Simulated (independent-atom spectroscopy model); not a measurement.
## Data sheet for ZrCl₂ from an independent-atom model

Density 4.208 g/cm³ (from a cell in the Crystallography Open Database); formula mass 162 g/mol; mass fractions Zr 56.3 %, Cl 43.7 %.

**Photoelectron survey.** Peak areas are calculated for a homogeneous solid (computed cross sections, dipole angular factors, TPP-2M paths, tabulated binding energies of the elements, no chemical shifts). The TPP-2M gap parameter is set to 0, which shortens the paths if the solid is an insulator. Listed are full shells bound by more than 14 eV, with kinetic energy above 150 eV and area above 1 % of the strongest (a doublet is listed only if both partners pass the cuts on binding and kinetic energy, and then whole if its stronger partner passes 1 %); Auger lines and the 2s levels of N, O and F are left out, and shallow levels are bands in real solids.

Conditions: photon energy 1486.7 eV, 54.7° between source and analyser.

Peaks as binding energy (eV) (assignment, relative intensity): 18.0 (Cl 3s, 8.6), 27.1 (Zr 4p3/2, 16.0), 28.5 (Zr 4p1/2, 8.3), 50.6 (Zr 4s, 8.4), 178.8 (Zr 3d5/2, 87.7), 181.1 (Zr 3d3/2, 60.3), 200.0 (Cl 2p3/2, 63.3), 202.0 (Cl 2p1/2, 32.4), 270.0 (Cl 2s, 68.9), 329.8 (Zr 3p3/2, 100.0), 343.5 (Zr 3p1/2, 50.9), 430.3 (Zr 3s, 38.7).

**Electron mean free paths.** Computed with TPP-2M (inelastic) and free-atom Dirac partial waves (elastic, transport); the effective attenuation length for overlayers is L = λ(1 − 0.738 ω) with albedo ω = λ/(λ + λ_tr). The TPP-2M gap parameter is set to 0, which shortens the paths if the solid is an insulator. Both formulas are extrapolated above 2 keV.

TPP-2M valence count per formula unit: 18; free-electron plasmon energy 19.7 eV.

```tsv
energy (eV)	inelastic λ (nm)	elastic (nm)	transport (nm)	albedo	attenuation length (nm)
200	0.696	0.451	1.37	0.337	0.523
244	0.781	0.505	1.65	0.322	0.595
356	0.991	0.622	2.38	0.294	0.776
700	1.60	0.903	5.08	0.239	1.31
1400	2.71	1.36	12.5	0.178	2.35
2000	3.59	1.71	20.6	0.149	3.20
3000	4.99	2.23	37.2	0.118	4.56
8000	11.3	4.52	171	0.062	10.8
```

**Photon attenuation.** Mixture-rule values, computed from tabulated elemental coefficients (Elam et al. 2002): photoabsorption, coherent and incoherent scattering.

```
hν (keV)  μ/ρ (cm²/g)  half-value layer (mm)  photo (%)  coherent (%)  incoherent (%)
    5.27        381.1                0.00432       99.3           0.7             0.0
      20        44.11                 0.0373       98.3           1.5             0.3
      30        15.05                  0.109       96.8           2.4             0.8
      80        1.086                   1.52       81.4           6.7            11.9
    99.7       0.6373                   2.58       72.4           7.7            19.8
     200       0.1812                   9.09       32.4           7.6            60.0
     356       0.1059                   15.6       10.6           4.3            85.1
     511      0.08485                   19.4        5.1           2.6            92.3
   661.7      0.07378                   22.3        3.1           1.8            95.1
     692      0.07206                   22.9        2.9           1.7            95.4
```

**X-ray optical constants.** Computed refractive index n = 1 − δ + iβ (Henke tables, independent atoms, no near-edge structure). The attenuation length counts photoabsorption alone, and no critical angle is given where β exceeds 0.3 δ.

```
hν (eV)          δ          β  attenuation length (μm)  critical angle (°)
  91.84  2.942e-02  5.143e-03                    0.209                13.9
    136  1.132e-02  2.464e-03                    0.294                8.62
    277  3.529e-03  5.692e-03                   0.0626                   –
  524.9  2.268e-03  1.246e-03                    0.151                   –
    946  7.985e-04  1.866e-04                    0.559                2.29
 2984.3  7.995e-05  2.342e-05                     1.41               0.724
 5414.7  2.753e-05  2.703e-06                     6.74               0.425
   6290  2.040e-05  1.545e-06                     10.2               0.366
 6930.3  1.678e-05  1.074e-06                     13.3               0.332
  12200  5.328e-06  1.260e-07                     64.2               0.187
22162.9  1.617e-06  6.351e-08                     70.1               0.103
```

The total electron density is 1.16 per Å³.
